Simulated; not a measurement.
The crystal of ZrSiPt (Pnma), relaxed at this level, has 16.55 Å³/atom and no gap on the mesh:

```
Zr Si Pt
1.0
     6.64830    0.00000    0.00000
     0.00000    3.92579    0.00000
     0.00000    0.00000    7.60987
Zr Si Pt
4 4 4
Direct
  0.02482 0.25000 0.67785
  0.47518 0.75000 0.17785
  0.52482 0.25000 0.82215
  0.97518 0.75000 0.32215
  0.26325 0.25000 0.37785
  0.23675 0.75000 0.87785
  0.76325 0.25000 0.12215
  0.73675 0.75000 0.62215
  0.14586 0.25000 0.06418
  0.35414 0.75000 0.56418
  0.64586 0.25000 0.43582
  0.85414 0.75000 0.93582
```

In a supercell of 24 atoms, Pt and Si atoms were exchanged at random. Each cell was relaxed without symmetry on coarser meshes and computed once more; the crystal stands on its own mesh of 6×10×6. Level of theory: DFT PBE, scalar-relativistic, plane waves, PAW.

Plane waves to 420 eV, a k mesh through Γ of 5×5×5 on the computed 24-atom cell and Gaussian smearing (0.10 eV); no spin polarisation.

The relaxation ran on 2×2×2 (shifted) k points with a smearing of 0.1 eV, from sites shaken by 0.02 Å.

**Question.** How do energy, volume and gap follow the disorder?

**Answer.** One draw a row:

| pairs exchanged | E − E(crystal) (meV/atom) | per exchange (eV) | V/V(crystal) | gap on mesh (eV) | P (GPa) | largest force (eV/Å) |
| --- | --- | --- | --- | --- | --- | --- |
| 1 | 94.1 | 2.26 | 1.015 | 0.00 | 0.0 | 0.15 |
| 2 | 176.5 | 2.12 | 1.028 | 0.00 | 0.1 | 0.17 |
| 4 | 208.3 | 1.25 | 1.039 | 0.00 | 0.1 | 0.17 |

Spin-orbit coupling is left out, which matters for the bands of heavy elements.

Cost: 6 runs of about 82 core-minutes in all (earlier runs that led there not counted), on Arm Neoverse V1 (shared hosts).